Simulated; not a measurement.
## CdSe: what changed settings do

The reference input for the program (plane-wave DFT with PAW):

```yaml
crystal:
  lattice:
    - [0.0, 2.873958, 2.873958]
    - [2.873958, 0.0, 2.873958]
    - [2.873958, 2.873958, 0.0]
  atoms:
    - { symbol: Cd, position: [0.0, 0.0, 0.0] }
    - { symbol: Se, position: [0.5, 0.5, 0.5] }
basis:
  ecutwfc: 420
kpoints:
  mp_grid: { grid: [4, 4, 4] }
hamiltonian:
  xc: pbe
scf:
  occupations: { method: gaussian, width: 0.1 }
output:
  forces: true
  stress: true
  eigenvalues: true
```

Command:

```bash
dft run input.yaml --threads 1 --pin off --max-ram 1331MiB --backend cpu --events-out ev --progress --plain --runs-dir out
```

The run converges in 6 SCF iterations on 8 irreducible k-points: pressure 0.04 GPa, no gap.

These settings were drawn at random to show what each does; none of the numbers is a converged property of the crystal. Each trial's input is given as a difference from the reference's; energies are extrapolated to zero smearing where there is one, and pressure is positive in compression.

Trial 1:

```diff
 crystal:
+  symmetry: { detect: maybe }
 scf:
-  occupations: { method: gaussian, width: 0.1 }
+  occupations: { method: none }
+  max_iter: 20
```

The program refuses the input:

```text
Error: YAML parse error: error: line 9 column 23: crystal.symmetry.detect: `maybe` is not `auto`, `true`, or `false`
```

Next try, with these keys changed back:

```diff
 crystal:
-  symmetry: { detect: maybe }
```

The program refuses the input:

```text
Error: YAML parse error: error: line 16 column 26: unknown occupation method `none` (expected fermi_dirac | gaussian | methfessel_paxton | cold | fixed | tetrahedron | tetrahedron_uncorrected | explicit)
```

Next try, with these keys changed back:

```diff
 scf:
-  occupations: { method: none }
+  occupations: { method: gaussian, width: 0.1 }
```

The run converges in 6 SCF iterations on 8 irreducible k-points: the reference's energy to 0.01 meV per atom, pressure 0.04 GPa, no gap.

Trial 2:

```diff
-basis:
-  ecutwfc: 420
+basis: {}
 hamiltonian:
+  pseudopotentials: { kind: nc }
```

The run converges in 6 SCF iterations on 8 irreducible k-points: at 1170 eV, the cutoff that these potentials take when none is typed, pressure 0.00 GPa, no gap.

Trial 3 (origin moved):

```diff
 crystal:
   atoms:
-    - { symbol: Cd, position: [0.0, 0.0, 0.0] }
-    - { symbol: Se, position: [0.5, 0.5, 0.5] }
+    - { symbol: Cd, position: [0.449, 0.315, 0.464] }
+    - { symbol: Se, position: [0.949, 0.815, 0.964] }
+  symmetry: { time_reversal: false }
 basis:
+  precision: f64
```

The program refuses the input:

```text
Error: inconsistent input (crystal.symmetry.time_reversal, crystal.symmetry.detect): time_reversal: false is refused where crystal.symmetry.detect is not typed false — with detection left on, false cannot take time reversal from the run: detection, or the section that takes its place, decides whether it is kept …
```

Next try, with these keys changed back:

```diff
 crystal:
   atoms:
-    - { symbol: Cd, position: [0.449, 0.315, 0.464] }
-    - { symbol: Se, position: [0.949, 0.815, 0.964] }
+    - { symbol: Cd, position: [0.0, 0.0, 0.0] }
+    - { symbol: Se, position: [0.5, 0.5, 0.5] }
```

The message stays the same; the change is kept.

Next try, with these keys changed back:

```diff
 crystal:
-  symmetry: { time_reversal: false }
```

The run converges in 6 SCF iterations on 8 irreducible k-points: the reference's energy to 0.01 meV per atom, pressure 0.04 GPa, no gap.

Trial 4:

```diff
 crystal:
   atoms:
-    - { symbol: Se, position: [0.5, 0.5, 0.5] }
+    - { symbol: Se, position: [0.5, 0.5, 0.5], spin: 0.1 }
 kpoints:
-  mp_grid: { grid: [4, 4, 4] }
+  mp_grid: { grid: [1, 2, 2], shift: [0.5, 0.5, 0.5] }
 hamiltonian:
+  dispersion: d3bj
 scf:
+  lower_state_search: "off"
+  convergence: { dr2_threshold: "1e-5 eV" }
 output:
+  populations: true
+magnetization:
+  spin_polarized: true
```

The run converges in 13 SCF iterations on 2 irreducible k-points: pressure -10.04 GPa, gap on the sampled k-points 3.07 eV (the reference is a metal, so it comes from the sampling or the changed settings), cell moment 0.00 μB. It warns that the SCF threshold is loose for the forces; that the starting moments were lost; that the SCF threshold is loose for the stress; that the mesh lowers the symmetry.

Trial 5 (origin moved):

```diff
 crystal:
   atoms:
-    - { symbol: Cd, position: [0.0, 0.0, 0.0] }
-    - { symbol: Se, position: [0.5, 0.5, 0.5] }
+    - { symbol: Cd, position: [0.99, 0.98, 0.051] }
+    - { symbol: Se, position: [1.49, 1.48, 0.551] }
 basis:
+  ecutrho_ratio: 3
 scf:
+  mixing: { algorithm: msr1, ndim: 12 }
+  max_iter: 59
```

The run converges in 6 SCF iterations on 8 irreducible k-points: energy 0.01 meV per atom below the reference, pressure 0.04 GPa, no gap. It warns that the density cutoff lies under the recommended one.

Trial 6:

```diff
 kpoints:
-  mp_grid: { grid: [4, 4, 4] }
+  mp_grid: { kspacing: 1.2 }
 hamiltonian:
-  xc: pbe
+  xc: pbesol
 scf:
-  occupations: { method: gaussian, width: 0.1 }
+  occupations: { method: tetrahedron }
+  mixing: { algorithm: msr1, beta: 0.79, ndim: 4, preconditioner: none }
+  initial_density: { chi_scale: 0, normalization: atom }
+  convergence: { dr2_threshold: "1e-11 eV" }
+  max_iter: 68
+relax:
+  adjacent_minimum: "off"
+  f_tol: 0.007
+  max_steps: 10
+  cell: { p_target: 60 }
```

The relaxation ends after 9 steps and 72 SCF iterations, 1.04 eV per atom in free energy above its start (under a target pressure the enthalpy is what falls), at 16.06 Å³/atom: pressure 60.00 GPa, no gap. It warns that the printed bands weren't solved further after the SCF; that forces under tetrahedra are unreliable; that forces and stress under tetrahedra may miss the energy's slope.

Trial 7:

```diff
 basis:
-  ecutwfc: 420
+  ecutwfc: 200
+  ecutrho_ratio: 3
 kpoints:
-  mp_grid: { grid: [4, 4, 4] }
+  mp_grid: { grid: [2, 2, 2] }
 hamiltonian:
-  xc: pbe
+  xc: pw92
 scf:
-  occupations: { method: gaussian, width: 0.1 }
+  occupations: { method: fermi_dirac, width: 0.015 }
+  n_extra_bands: 8
+  eigensolver: { kind: davidson }
+  max_iter: 67
+magnetization:
+  spin_polarized: true
+  initial_magnetization: 2.0
+  spin_locking: { lock_magnetization: hard }
```

The run converges in 11 SCF iterations on 3 irreducible k-points: pressure 4.85 GPa (unreliable at so low a cutoff), no gap, cell moment 2.00 μB. It warns that the cutoff lies under the recommended one, 420 eV for these potentials; that the SCF threshold is loose for the stress.

Trial 8 (volume scaled):

```diff
 crystal:
   lattice:
-    - [0.0, 2.873958, 2.873958]
-    - [2.873958, 0.0, 2.873958]
-    - [2.873958, 2.873958, 0.0]
+    - [0.0, 2.725608202, 2.725608202]
+    - [2.725608202, 0.0, 2.725608202]
+    - [2.725608202, 2.725608202, 0.0]
 basis:
-  ecutwfc: 420
+  ecutwfc: 300
+  ecutrho_ratio: 6
 kpoints:
-  mp_grid: { grid: [4, 4, 4] }
+  mp_grid: { grid: [2, 4, 4] }
 scf:
+  eigensolver: { kind: davidson, full_accuracy: true }
+  self_checks: high
+  max_iter: 63
```

The run converges in 7 SCF iterations on 12 irreducible k-points: energy 356 meV per atom above the reference, pressure 14.94 GPa, no gap. It warns that the cutoff lies under the recommended one, 420 eV for these potentials; that the mesh lowers the symmetry.

Trial 9 (atoms moved):

```diff
 crystal:
   atoms:
-    - { symbol: Cd, position: [0.0, 0.0, 0.0] }
-    - { symbol: Se, position: [0.5, 0.5, 0.5] }
+    - { symbol: Cd, position: [0.0096725227, -0.0070024769, -0.0118007963] }
+    - { symbol: Se, position: [0.5249895884, 0.5149464775, 0.4694411453] }
 hamiltonian:
-  xc: pbe
+  xc: revpbe
 scf:
+  max_iter: 80
+  convergence: { dr2_threshold: "1e-8 eV" }
```

The run converges in 6 SCF iterations on 36 irreducible k-points: pressure 1.90 GPa, largest force 0.170 eV/Å, no gap. It warns that the SCF threshold is loose for the stress. Forces of revPBE on these PAW sets can be off by 10 %.

Trial 10:

```diff
 kpoints:
-  mp_grid: { grid: [4, 4, 4] }
+  mp_grid: { grid: [2, 2, 2] }
 hamiltonian:
-  xc: pbe
+  xc: pw92
 scf:
-  occupations: { method: gaussian, width: 0.1 }
+  occupations: { method: fermi_dirac, width: 0.29 }
+  mixing: { algorithm: anderson, beta: 0.039, ndim: 3 }
+  initial_density: { chi_scale: 0, normalization: atom }
+  max_iter: 85
 output:
-  eigenvalues: true
+  eigenvalues: false
```

The run converges in 17 SCF iterations on 3 irreducible k-points: pressure 2.13 GPa.